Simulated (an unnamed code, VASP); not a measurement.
## Two plane-wave programs on ZrO2

Contents of INCAR:

```
PREC = Accurate
ENCUT = 520
EDIFF = 1E-7
ISMEAR = -1
SIGMA = 0.05
LREAL = F
LASPH = T
NELM = 60
ALGO = Normal
ISIF = 2
LWAVE = F
LCHARG = F
GGA = PE
NBANDS = 60
```

The input KPOINTS:

```
Automatic mesh
0
Gamma
  5 5 5
```

POSCAR

```
ZrO2
1.0
    5.2948354523      0.0000000000      0.0000000000
    0.0000000000      5.1015638921      0.0000000000
    0.0000000000      0.0000000000      5.1106234964
Zr O
4 8
Direct
    0.5300000000      0.7330000000      0.2500000000
    0.4700000000      0.2670000000      0.7500000000
    0.0300000000      0.2670000000      0.2500000000
    0.9700000000      0.7330000000      0.7500000000
    0.7290000000      0.4630000000      0.5000000000
    0.2710000000      0.5370000000      0.0000000000
    0.2290000000      0.5370000000      0.5000000000
    0.7710000000      0.4630000000      0.0000000000
    0.8610000000      0.9320000000      0.3940000000
    0.1390000000      0.0680000000      0.8940000000
    0.3610000000      0.0680000000      0.3940000000
    0.6390000000      0.9320000000      0.8940000000
```

The input input.yaml:

```yaml
crystal:
  lattice:
    - [5.2948354523, 0.0, 0.0]
    - [0.0, 5.1015638921, 0.0]
    - [0.0, 0.0, 5.1106234964]
  atoms:
    - { symbol: Zr, position: [0.53, 0.733, 0.25] }
    - { symbol: Zr, position: [0.47, 0.267, 0.75] }
    - { symbol: Zr, position: [0.03, 0.267, 0.25] }
    - { symbol: Zr, position: [0.97, 0.733, 0.75] }
    - { symbol: O, position: [0.729, 0.463, 0.5] }
    - { symbol: O, position: [0.271, 0.537, 0.0] }
    - { symbol: O, position: [0.229, 0.537, 0.5] }
    - { symbol: O, position: [0.771, 0.463, 0.0] }
    - { symbol: O, position: [0.861, 0.932, 0.394] }
    - { symbol: O, position: [0.139, 0.068, 0.894] }
    - { symbol: O, position: [0.361, 0.068, 0.394] }
    - { symbol: O, position: [0.639, 0.932, 0.894] }
hamiltonian:
  xc: pbe
  pseudopotentials: { kind: paw }
kpoints:
  mp_grid: { grid: [5, 5, 5] }
scf:
  occupations: { method: fermi_dirac, width: 0.05 }
output:
  forces: true
  stress: true
  eigenvalues: true
```

Change from the starting cell: volume scaled by 1.02.

Alike in both runs: task single point; functional PBE; k mesh 5 × 5 × 5; occupations fermi-dirac, width 0.05 eV; no spin polarisation.

|  | VASP | unnamed code |
| --- | --- | --- |
| version | VASP 6.6.1 | unnamed code |
| potentials or method | VASP PAW PBE potentials, release 64 (Zr_sv, O) | unnamed-code PAW |
| plane-wave cutoff (eV) | 520 | 420 |
| valence electrons in the cell | 96 | 96 |

```tsv
	VASP	unnamed code	unnamed code less VASP
gap on the k mesh at the Fermi level (eV)	3.81	3.81	+0.006
least direct gap on the mesh (eV)	3.99	4.00	+0.007
pressure (GPa)	1.6	1.3	-0.32
largest component of the traceless stress (GPa)	0.93	0.97	+0.037
rms of the force components (eV/Å)	0.119	0.121	+0.0020
```

Atom by atom the forces differ by 0.005 eV/Å (rms over components).

Caveats: an odd mesh through Γ misses points on the zone boundary, where band edges often lie (VASP); odd divisions of the mesh miss points on the zone boundary, where band edges often lie, so the gap on the mesh can be too wide (unnamed code); the pressure holds a Pulay correction of +0.7 GPa for the finite cutoff (unnamed code).

Run times:

- unnamed code: 5.9 s of wall time on 4 threads of an Arm Neoverse V1, started by `dft run input.yaml --threads 4 --pin off --max-ram 11264MiB --backend cpu --events-out ev --progress --plain --runs-dir out`.

Each time is that of a single run on a shared host, so it is rough. A time includes anything else that the run computed. The unnamed code was a development build.
